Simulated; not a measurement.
# TiAs (P6_3/mmc): further runs, part 2 of 2

### 4 Phonons, PBEsol

The input, input.yaml:

```yaml
crystal:
  lattice:
    - [3.6801875022, 0.0, 0.0]
    - [-1.8400937511, 3.1871358676, 0.0]
    - [0.0, 0.0, 6.02366704]
  atoms:
    - { symbol: As, position: [0.3333333333, 0.6666666667, 0.25] }
    - { symbol: As, position: [0.6666666667, 0.3333333333, 0.75] }
    - { symbol: Ti, position: [0.0, 0.0, 0.0] }
    - { symbol: Ti, position: [0.0, 0.0, 0.5] }
hamiltonian:
  xc: pbesol
  pseudopotentials: { kind: paw }
kpoints:
  mp_grid: { grid: [6, 6, 4] }
scf:
  occupations: { method: fermi_dirac, width: 0.05 }
phonons:
  method: dfpt
```

Potentials or basis: built-in PAW.

Launch:

```console
$ dft run input.yaml --threads 2 --pin off --max-ram 5632MiB --backend cpu --events-out ev --progress --plain --runs-dir out
```

Output:

```text
Warning: RAYON_NUM_THREADS=2 ignored (pool sized by the plan → 2); use --threads N
Engine: dft, aarch64-unknown-linux-gnu
Pseudopotentials: kind: paw
Pseudopotential: As, paw, valence charge 15, recommended cutoff 420 eV (normal), As.paw
Pseudopotential: Ti, paw, valence charge 12, recommended cutoff 420 eV (normal), Ti.paw
Functional definition: PBEsol
  exchange = pbesol_x
  correlation = pbesol_c
Crystal: 4 atoms, lattice volume = 70.653 Å³
Basis set: ecut = 420 eV, 1389 PW (Γ), exchange–correlation on 50×50×96 points (8 copies of the dense FFT grid, shifted against one another)
Bands: 33, of which v1, the nominal top of the filled ones, is band 27 counted from 1 (26 counted from 0)
Symmetry: 24 space group operations
k-points: 47 of 144 (irreducible under 2 space group operations, time reversal used)
Non-local potential: As, projectors of the file, l = 0: 2, l = 1: 2, l = 2: 3, l = 3: 1
Non-local potential: Ti, projectors of the file, l = 0: 3, l = 1: 2, l = 2: 3, l = 3: 1
PAW form: soft (Blöchl's): semilocal exchange-correlation on the pseudo side does not see the compensation charge
PAW frozen core: As, regenerated for the run's functional, and the local potential with it (the file was generated under x = pbe(κ = 0.804, μ = 0.2195149727645171), c = pbe(β = 0.06672455060314922))
PAW frozen core: Ti, regenerated for the run's functional, and the local potential with it (the file was generated under x = pbe(κ = 0.804, μ = 0.2195149727645171), c = pbe(β = 0.06672455060314922))
PAW one-centre angular grid: As, 590 points (default); XC on 64 Gauss nodes
PAW one-centre angular grid: Ti, 590 points (default); XC on 64 Gauss nodes
Initial density: superposition of atomic densities (neutral atoms: chi_scale 0, normalization atom), corrected by the library's trained network
Initial wavefunctions: pseudopotential atomic-orbital guess
Functional: x = pbesol(κ = 0.804, μ = 0.12345679012345678), c = pbesol(β = 0.046)
SCF iter   1: F=—  HF=-14577.699092 eV  |F-HF|=—  |Δ(HF+E_count)|=         —  Δρ=4.23e-3  dr2=1.03e-2  ethr=1.77e-3  ⟨swp⟩=5.6  Hψ=5558  notcnv=0
preconditioner: auto → Kerker (q_TF=auto, 2.609 Å⁻¹)  [metal: Δε(μ)=0.114 eV  Ē_g=5.970 eV  σ=0.050 eV  W_gap=0.44  n_scr=22 (ndim 8)  ℏωp=18.7 eV  f_vac=0.000  D(μ)=3.31/eV (n_scr^D=34)]
[... 11 lines left out ...]
DFPT response loops at Γ: preconditioner auto → Kerker (q_TF=auto, 2.609 Å⁻¹) (partly filled bands, converged f_vac=0.000); β = 1.00, the filter's whole step (`scf.mixing.beta` (0.50) is not read by the response loops under this deck's `scf.mixing.preconditioner`; to damp them name `kerker` or `kerker_dos`, under which they read `scf.mixing.beta`, and type it under 1.00, their step now; both keys bind the ground state too); Broyden in place of MSR1
SCF converged after 10 iterations
Free energy (F): -14577.695626 eV
Harris-Foulkes:  -14577.695626 eV  (|F-HF|=3.64e-12)
Internal energy: -14577.670059 eV  (E = F + TS)
E sigma→0 (E₀):  -14577.682843 eV
Entropy (-TS):   -0.025567 eV (-6.392 meV/atom)
Fermi energy:    13.146162 eV
--- Per-component energies (eV) ---
  E_band       = -709.161607
  E_kinetic    = 753.967000
  E_local      = -4725.523511  (includes V_loc(G=0)·N_el)
  E_nonlocal   = -1317.290140
  E_hartree    = 2432.417413
  E_xc         = -353.310340
  E_vxc        = -404.979924  (∫ρ·V_xc dr)
  E_paw        = -5631.939628  (= ΣΔE_a)
  E_vpaw       = 119.829830  (= ΣTr[D̂ρ^β])
  E_aug_tail   = 0.000249  (compensation charges beyond the density's cutoff)
  E_ewald      = -5738.202728
  E_core_change = 2.211626  (= ΣΔE_core)
  E_smearing   = -0.025567  (= −TS)
  E_closure    = 0.000000  (closes the sum)
  Σ components = -14577.695626   (vs F -14577.695626, Δ=0.00e0)
--- Band table (eV; the first three rows and the last of 47) ---
  k-point 0: bands = ["-43.9145", "-43.8858", "-22.1849", "-22.1849", "-22.1775", "-22.1775", "-22.1666", "-22.1666", "-22.1653", "-22.1642", "-22.1558", "-22.1558", "-20.3251", "-20.3251", "-20.2993", "-20.2945", "-20.2945", "-20.0176", "0.3788", "2.4843", "7.2020", "10.3129", "10.3129", "11.8266", "12.9663", "12.9663", "13.1211", "13.1211", "13.9754", "14.0164", "14.0164", "14.6977", "14.6977"]
  k-point 1: bands = ["-43.9103", "-43.8900", "-22.1845", "-22.1845", "-22.1799", "-22.1799", "-22.1651", "-22.1643", "-22.1637", "-22.1637", "-22.1567", "-22.1567", "-20.3207", "-20.3207", "-20.2990", "-20.2990", "-20.2589", "-20.0597", "0.5987", "2.0239", "7.9907", "10.5367", "10.5367", "11.3591", "12.2040", "12.2040", "13.1307", "13.1307", "13.6577", "14.0621", "14.0621", "15.3885", "15.5026"]
  k-point 2: bands = ["-43.9002", "-43.9002", "-22.1830", "-22.1830", "-22.1830", "-22.1830", "-22.1647", "-22.1647", "-22.1594", "-22.1594", "-22.1594", "-22.1594", "-20.3098", "-20.3098", "-20.3098", "-20.3098", "-20.1601", "-20.1601", "1.2109", "1.2109", "9.7108", "9.7108", "11.1900", "11.1900", "11.1900", "11.1900", "13.5679", "13.5679", "13.5679", "13.5679", "14.2065", "14.2065", "16.9554"]
  k-point 46: bands = ["-43.9056", "-43.8859", "-22.1914", "-22.1861", "-22.1803", "-22.1792", "-22.1630", "-22.1620", "-22.1604", "-22.1554", "-22.1551", "-22.1530", "-20.3877", "-20.3555", "-20.3496", "-20.3162", "-20.2335", "-20.0411", "2.2484", "2.5274", "8.0291", "8.6217", "9.8771", "10.1853", "10.4710", "10.6812", "12.9013", "13.5675", "14.0837", "14.4160", "14.5542", "14.9486", "15.0760"]
--- Phonons (Γ-DFPT): 4 representative perturbations + reference, on 47 of 144 k-points (Σ response iterations 12) ---
  k mesh reduced under 2 symmetry operations, with k and −k counted as one. Each operation leaves every solved perturbation unchanged. A smaller set is not used because it would not reduce the number of displacements times k-points to solve
  ASR residual: 1.122e-3 → 0.000e0 eV/Å²; symmetrization residual: 2.187e-5 eV/Å²
  ASR residual per site (eV/Å²): 2.64e-5 2.64e-5 1.12e-3 1.12e-3
  Γ frequencies (cm⁻¹): 0.00 0.00 0.00 184.00 184.00 213.23 233.19 233.19 238.44 252.52 263.50 263.50
  non-analytic LO–TO correction: not included (Born effective charges unavailable; polar crystals: no LO–TO splitting at Γ)
```

second_order_force_constants.tsv:

```text
# format = dft-second-order-force-constants/2
# a1_ang = 3.6801875022027715e0 0e0 0e0
[... 53 lines left out ...]
1	0	0	0	0	0	-9.351385821875625e-1	-1.378634354255046e-25	-1.213198231744441e-23	1.378634354255046e-25	-9.351385821875624e-1	3.639594695233321e-23	1.213198231744441e-23	-3.639594695233321e-23	-2.838935549504299e0
1	1	0	0	0	1	8.39247429368375e0	5.514537417020184e-25	4.411629933616151e-23	5.514537417020184e-25	8.392474293683748e0	5.293955920339377e-23	4.4116299336161466e-23	5.2939559203393754e-23	9.687823382134717e0
[... 8 lines left out ...]
3	2	0	0	0	2	-1.0573259078349846e0	0e0	1.4448088032592883e-22	0e0	-1.0573259078349846e0	6.341718029573212e-22	-2.5035999873271634e-22	-6.341718029573212e-22	-1.5795769339580374e0
3	3	0	0	0	3	8.514661619331171e0	2.757268708510092e-25	-1.49995417742949e-22	2.757268708510092e-25	8.51466161933117e0	-7.411538288475128e-22	-1.49995417742949e-22	-7.411538288475127e-22	8.428464766588455e0
```

Run time: 28 s. Hardware: 2 threads of Arm Neoverse V2, shared host; peak memory 0.71 GiB.

Results:

* Free energy: -14577.6956 eV
* Band gap on the k mesh: none (metal or under the smearing width)
* Highest phonon frequency at Γ: 264 cm⁻¹

Levels at points of the mesh, in eV from the Fermi level:
```csv
k point,band 24,band 25,band 26,band 27,band 28,band 29,band 30,band 31
"(0.00, 0.00, 0.00)",-1.32,-0.18,-0.18,-0.03,-0.03,0.83,0.87,0.87
"(0.00, 0.00, -0.50)",-1.96,-1.96,-1.96,0.42,0.42,0.42,0.42,1.06
"(0.00, -0.50, 0.00)",-3.00,-2.87,-1.50,-1.39,0.61,1.08,1.11,1.34
"(0.00, -0.50, -0.50)",-2.53,-2.28,-2.28,-0.28,-0.28,1.26,1.26,1.60
"(-0.50, 0.00, 0.00)",-3.00,-2.87,-1.50,-1.39,0.61,1.08,1.11,1.34
"(-0.50, 0.00, -0.50)",-2.53,-2.28,-2.28,-0.28,-0.28,1.26,1.26,1.60
```

Phonon frequencies in cm⁻¹ (negative: imaginary):
```csv
q point,frequencies
"(0.000, 0.000, 0.000)",0 0 0 184 184 213 233 233 238 253 264 264
```

Caveat: the PAW data sets come from PBE, with cores solved anew for the run's functional, which leaves a small shift of forces and pressure.

### 5 Overview

```csv
task,level,atoms under strain,gap on the mesh (eV)
elastic constants,LDA,relaxed,none
phonons,PBE,-,none
phonons,PBEsol,-,none
```

Alike in all rows: potentials or basis built-in PAW; no spin polarisation; cell as given; k mesh 6 × 6 × 4; cutoff (eV) 420; smearing fermi-dirac 0.05 eV.

Every run on the cell as given and a fine mesh finds a metal.

Caveats: the PAW data sets come from PBE, with cores solved anew for the run's functional, which leaves a small shift of forces and pressure (some runs); the cell is more than 3 GPa from zero pressure, which shifts response properties (some runs); elastic constants of metals need much finer meshes, so these are rough (some runs).

Absolute energies hang on the potentials; compare differences alone.
